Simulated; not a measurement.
Geometry optimisation: input, command and trajectory.

```yaml
crystal:
  lattice:
    - [6.070538986, 0.0, 0.0]
    - [0.0, 2.9621772692, 3.0742907548]
    - [0.0, -2.9621772692, 3.0742907548]
  atoms:
    - { symbol: S, position: [0.0, -0.0038116747, -0.0038116747] }
    - { symbol: S, position: [0.5, 0.4961883253, 0.4961883253] }
    - { symbol: O, position: [0.1414691769, 0.2715468579, 0.9682648167] }
    - { symbol: O, position: [0.8585308231, 0.9682648167, 0.2715468579] }
    - { symbol: O, position: [0.3585308231, 0.7715468579, 0.4682648167] }
    - { symbol: O, position: [0.6414691769, 0.4682648167, 0.7715468579] }
basis:
  ecutwfc: 420
kpoints:
  mp_grid: { grid: [4, 6, 6] }
hamiltonian:
  xc: pbe
  dispersion: d3bj
scf:
  occupations: { method: gaussian, width: 0.02 }
output:
  forces: true
  stress: true
  eigenvalues: true
  write_density: true
  write_potential: true
  elf: true
  volumetric_format: npy
relax:
  adjacent_minimum: "off"
  f_tol: 0.02
  max_steps: 70
  cell: { stress_tol: 0.03 }
```

```bash
dft run input.yaml --threads 2 --pin off --max-ram 5120MiB --backend cpu --events-out ev --progress --plain --runs-dir out
```

Method: DFT PBE+D3(BJ), scalar-relativistic, plane waves, PAW.

Of 7 frames 7 are shown, positions in Å and forces in eV/Å; the SCF threshold varies from step to step. Steps run on the plane waves of an earlier cell, with a Pulay correction in the pressure. The basis is chosen afresh for the last frame, the zero of the energies, and can be on the way; energy and pressure step there, also at an unchanged geometry.

```xyz
6
Lattice="6.0705 0.0000 0.0000 0.0000 2.9622 3.0743 0.0000 -2.9622 3.0743" Properties=species:S:1:pos:R:3:forces:R:3 pbc="T T T" step=1 free_energy_over_end_meV_per_atom=0.15 pressure_GPa=0.00
S     0.0000    0.0000   -0.0234    0.0000    0.0000   -0.0330
S     3.0353    0.0000    3.0509    0.0000    0.0000   -0.0330
O     0.8588   -2.0638    3.8115   -0.0330   -0.0250    0.0160
O     5.2117    2.0638    3.8115    0.0330    0.0250    0.0160
O     2.1765    0.8984    3.8115    0.0330   -0.0250    0.0160
O     3.8941   -0.8984    3.8115   -0.0330    0.0250    0.0160
6
Lattice="6.0859 0.0000 0.0000 0.0000 2.9648 3.0819 0.0000 -2.9648 3.0819" Properties=species:S:1:pos:R:3:forces:R:3 pbc="T T T" step=2 free_energy_over_end_meV_per_atom=0.36 pressure_GPa=-0.06
S     0.0000    0.0000   -0.0227    0.0000    0.0000   -0.0190
S     3.0430    0.0000    3.0592    0.0000    0.0000   -0.0190
O     0.8441   -2.0533    3.8206   -0.0190   -0.0210    0.0100
O     5.2418    2.0533    3.8206    0.0190    0.0210    0.0100
O     2.1989    0.9115    3.8206    0.0190   -0.0210    0.0100
O     3.8871   -0.9115    3.8206   -0.0190    0.0210    0.0100
6
Lattice="6.0891 0.0000 0.0000 0.0000 2.9622 3.0819 0.0000 -2.9622 3.0819" Properties=species:S:1:pos:R:3:forces:R:3 pbc="T T T" step=3 free_energy_over_end_meV_per_atom=0.33 pressure_GPa=-0.03
S     0.0000    0.0000   -0.0231    0.0000    0.0000   -0.0180
S     3.0446    0.0000    3.0588    0.0000    0.0000   -0.0180
O     0.8440   -2.0513    3.8207   -0.0110   -0.0120    0.0090
O     5.2451    2.0513    3.8207    0.0110    0.0120    0.0090
O     2.2005    0.9109    3.8207    0.0110   -0.0120    0.0090
O     3.8886   -0.9109    3.8207   -0.0110    0.0120    0.0090
6
Lattice="6.0936 0.0000 0.0000 0.0000 2.9581 3.0815 0.0000 -2.9581 3.0815" Properties=species:S:1:pos:R:3:forces:R:3 pbc="T T T" step=4 free_energy_over_end_meV_per_atom=0.28 pressure_GPa=0.00
S     0.0000    0.0000   -0.0240    0.0000    0.0000   -0.0050
S     3.0468    0.0000    3.0575    0.0000    0.0000   -0.0050
O     0.8448   -2.0492    3.8207    0.0010    0.0010    0.0020
O     5.2488    2.0492    3.8207   -0.0010   -0.0010    0.0020
O     2.2020    0.9089    3.8207   -0.0010    0.0010    0.0020
O     3.8916   -0.9089    3.8207    0.0010   -0.0010    0.0020
6
Lattice="6.0936 0.0000 0.0000 0.0000 2.9581 3.0815 0.0000 -2.9581 3.0815" Properties=species:S:1:pos:R:3:forces:R:3 pbc="T T T" step=5 free_energy_over_end_meV_per_atom=0.02 pressure_GPa=0.03
S     0.0000    0.0000   -0.0240    0.0000    0.0000   -0.0050
S     3.0468    0.0000    3.0575    0.0000    0.0000   -0.0050
O     0.8448   -2.0492    3.8207    0.0010    0.0010    0.0020
O     5.2488    2.0492    3.8207   -0.0010   -0.0010    0.0020
O     2.2020    0.9089    3.8207   -0.0010    0.0010    0.0020
O     3.8916   -0.9089    3.8207    0.0010   -0.0010    0.0020
6
Lattice="6.0972 0.0000 0.0000 0.0000 2.9550 3.0902 0.0000 -2.9550 3.0902" Properties=species:S:1:pos:R:3:forces:R:3 pbc="T T T" step=6 free_energy_over_end_meV_per_atom=0.14 pressure_GPa=-0.01
S     0.0000    0.0000   -0.0228    0.0000    0.0000    0.0030
S     3.0486    0.0000    3.0675    0.0000    0.0000    0.0030
O     0.8458   -2.0471    3.8309   -0.0010    0.0000   -0.0010
O     5.2513    2.0471    3.8309    0.0010    0.0000   -0.0010
O     2.2027    0.9078    3.8309    0.0010    0.0000   -0.0010
O     3.8944   -0.9078    3.8309   -0.0010    0.0000   -0.0010
6
Lattice="6.0972 0.0000 0.0000 0.0000 2.9550 3.0902 0.0000 -2.9550 3.0902" Properties=species:S:1:pos:R:3:forces:R:3 pbc="T T T" step=7 free_energy_over_end_meV_per_atom=0.00 pressure_GPa=0.00
S     0.0000    0.0000   -0.0228    0.0000    0.0000    0.0030
S     3.0486    0.0000    3.0675    0.0000    0.0000    0.0030
O     0.8458   -2.0471    3.8309    0.0000    0.0000   -0.0010
O     5.2513    2.0471    3.8309    0.0000    0.0000   -0.0010
O     2.2027    0.9078    3.8309    0.0000    0.0000   -0.0010
O     3.8944   -0.9078    3.8309    0.0000    0.0000   -0.0010
```

It took 16 s on 2 threads of Intel(R) Xeon(R) 6975P-C (Granite Rapids), on a shared host, peak memory 0.57 GiB.